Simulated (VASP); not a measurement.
# PbS: deformation potentials

PbS, Fm-3m (no. 225), 2 atoms in the cell. R2SCAN, deformation potentials by finite strains; PAW potentials Pb_d, S (PBE set).

Variation: hydrostatic, xx deformation; Step (strain; for the hydrostatic kind the relative change of volume): 0.01; Strains: hydrostatic, xx.

## Input

INCAR.step1:
```
PREC = Accurate
ENCUT = 340
EDIFF = 1E-8
LREAL = F
LASPH = T
LWAVE = F
LCHARG = F
ALGO = Normal
NELM = 100
ISMEAR = 0
SIGMA = 0.01
EFERMI = MIDGAP
METAGGA = R2SCAN
IBRION = 2
ISIF = 3
NSW = 60
EDIFFG = -0.001
```

INCAR.step2, as INCAR.step1 but for:
```
- IBRION = 2
- ISIF = 3
- NSW = 60
- EDIFFG = -0.001
+ ISYM = 0
+ NBANDS = 18
```

INCAR.step3, as INCAR.step2 but for:
```
- ISYM = 0
+ ICORELEVEL = 1
```

INCAR.step5, as INCAR.step3 but for:
```
- ICORELEVEL = 1
- NBANDS = 18
+ IBRION = 2
+ ISIF = 2
+ NSW = 40
+ EDIFFG = -0.001
```

KPOINTS.step1:
```
k-points
0
Gamma
  9 9 9
```

KPOINTS.step2:
```
k-points
0
Gamma
  10 10 10
```

KPOINTS.step3:
```
k-points
0
Gamma
  7 7 7
```

KPOINTS_OPT:
```
Gamma, valence top, conduction bottom
9
Reciprocal
 0.0000000000  0.0000000000  0.0000000000 1
 0.5000000000  0.0000000000  0.0000000000 1
 0.0000000000  0.5000000000  0.0000000000 1
 0.0000000000  0.0000000000  0.5000000000 1
 0.5000000000  0.5000000000  0.5000000000 1
 0.5000000000  0.0000000000  0.0000000000 1
 0.0000000000  0.5000000000  0.0000000000 1
 0.0000000000  0.0000000000  0.5000000000 1
 0.5000000000  0.5000000000  0.5000000000 1
```

POSCAR.step1:
```
PbS
1.0
    0.0000000000      2.9657500000      2.9657500000
    2.9657500000      0.0000000000      2.9657500000
    2.9657500000      2.9657500000      0.0000000000
Pb S
1 1
Direct
    0.0000000000      0.0000000000      0.0000000000
    0.5000000000      0.5000000000      0.5000000000
```

POSCAR.step2:
```
Pb S
 1.0000000000000000
     0.0000000000000000    2.9808941739289749    2.9808941739289749
     2.9808941739289749    0.0000000000000000    2.9808941739289749
     2.9808941739289749    2.9808941739289749    0.0000000000000000
 Pb  S
   1   1
Direct
  0.0000000000000000  0.0000000000000000 -0.0000000000000000
  0.5000000000000000  0.5000000000000000  0.5000000000000000
```

POSCAR.step3:
```
Pb S
 1.0000000000000000
     0.0000000000000000    2.9709744021538089    2.9709744021538089
     2.9709744021538089    0.0000000000000000    2.9709744021538089
     2.9709744021538089    2.9709744021538089    0.0000000000000000
 Pb  S
   1   1
Direct
  0.0000000000000000  0.0000000000000000 -0.0000000000000000
  0.5000000000000000  0.5000000000000000  0.5000000000000000
```

POSCAR.step4:
```
Pb S
 1.0000000000000000
     0.0000000000000000    2.9908470667811851    2.9908470667811851
     2.9908470667811851    0.0000000000000000    2.9908470667811851
     2.9908470667811851    2.9908470667811851    0.0000000000000000
 Pb  S
   1   1
Direct
  0.0000000000000000  0.0000000000000000 -0.0000000000000000
  0.5000000000000000  0.5000000000000000  0.5000000000000000
```

POSCAR.step5:
```
Pb S
 1.0000000000000000
     0.0000000000000000    2.9808941739289749    2.9808941739289749
     2.9510852321896852    0.0000000000000000    2.9808941739289749
     2.9510852321896852    2.9808941739289749    0.0000000000000000
 Pb  S
   1   1
Direct
  0.0000000000000000  0.0000000000000000  0.0000000000000000
  0.5000000000000000  0.5000000000000000  0.5000000000000000
```

POSCAR.step6:
```
Pb S
   1.00000000000000
     0.0000000000000000    2.9808941739289749    2.9808941739289749
     2.9510852321896852    0.0000000000000000    2.9808941739289749
     2.9510852321896852    2.9808941739289749    0.0000000000000000
  Pb              S
     1     1
Direct
     0.0000000000000000    0.0000000000000000    0.0000000000000000
     0.5000000000000000    0.5000000000000000    0.5000000000000000
```

POSCAR.step7:
```
Pb S
 1.0000000000000000
     0.0000000000000000    2.9808941739289749    2.9808941739289749
     3.0107031156682647    0.0000000000000000    2.9808941739289749
     3.0107031156682647    2.9808941739289749    0.0000000000000000
 Pb  S
   1   1
Direct
  0.0000000000000000  0.0000000000000000 -0.0000000000000000
  0.5000000000000000  0.5000000000000000  0.5000000000000000
```

POSCAR.step8:
```
Pb S
   1.00000000000000
     0.0000000000000000    2.9808941739289749    2.9808941739289749
     3.0107031156682647    0.0000000000000000    2.9808941739289749
     3.0107031156682647    2.9808941739289749    0.0000000000000000
  Pb              S
     1     1
Direct
     0.0000000000000000    0.0000000000000000    0.0000000000000000
     0.5000000000000000    0.5000000000000000    0.5000000000000000
```

Commands (each step's output is kept before the next begins):
```
cat potpaw_PBE.64/Pb_d/POTCAR potpaw_PBE.64/S/POTCAR > POTCAR
cp INCAR.step1 INCAR
cp KPOINTS.step1 KPOINTS
cp POSCAR.step1 POSCAR
mpirun -np 2 vasp_std > vasp.out
cp CONTCAR POSCAR
cp INCAR.step2 INCAR
cp KPOINTS.step2 KPOINTS
cp POSCAR.step2 POSCAR
mpirun -np 2 vasp_std > vasp.out
cp INCAR.step3 INCAR
cp KPOINTS.step3 KPOINTS
cp POSCAR.step3 POSCAR
mpirun -np 2 vasp_std > vasp.out
cp POSCAR.step4 POSCAR
mpirun -np 2 vasp_std > vasp.out
cp INCAR.step5 INCAR
cp POSCAR.step5 POSCAR
mpirun -np 2 vasp_std > vasp.out
cp INCAR.step3 INCAR
cp POSCAR.step6 POSCAR
mpirun -np 2 vasp_std > vasp.out
cp INCAR.step5 INCAR
cp POSCAR.step7 POSCAR
mpirun -np 2 vasp_std > vasp.out
cp INCAR.step3 INCAR
cp POSCAR.step8 POSCAR
mpirun -np 2 vasp_std > vasp.out
```

## Result

- Gap deformation potential per relative change of volume (eV): 3.69
- The same for the direct gap at Gamma per relative change of volume (eV): -8.29
- Gap deformation potential per strain xx, mean over the states that are equal without strain (eV): 3.71
- The same for the direct gap at Gamma per strain xx, mean over the states that are equal without strain (eV): -8.29

Shift of the valence top, mean over its states that are equal at rest, against the deepest core levels (eV):

| k point | per relative change of volume | per strain xx |
|---|---|---|
| 0.500 0.000 0.000 | -3.17 | -3.19 |
| 0.000 0.500 0.000 | -3.17 | -3.19 |
| 0.000 0.000 0.500 | -3.17 | -3.19 |
| 0.500 0.500 0.500 | -3.17 | -3.19 |

Shift of the conduction bottom, mean over its states that are equal at rest, against the deepest core levels (eV):

| k point | per relative change of volume | per strain xx |
|---|---|---|
| 0.500 0.000 0.000 | 0.52 | 0.51 |
| 0.000 0.500 0.000 | 0.52 | 0.51 |
| 0.000 0.000 0.500 | 0.52 | 0.51 |
| 0.500 0.500 0.500 | 0.52 | 0.51 |

Limits: Runs without spin-orbit coupling miss its shifts and splittings of the bands, which are large with heavy elements; shifts of single edges take the deepest core levels as the reference, which a strain moves a little too.

VASP 6.6.1 took 650 s on 2 cores (Intel Xeon Platinum 8488C (Sapphire Rapids)), a shared host.
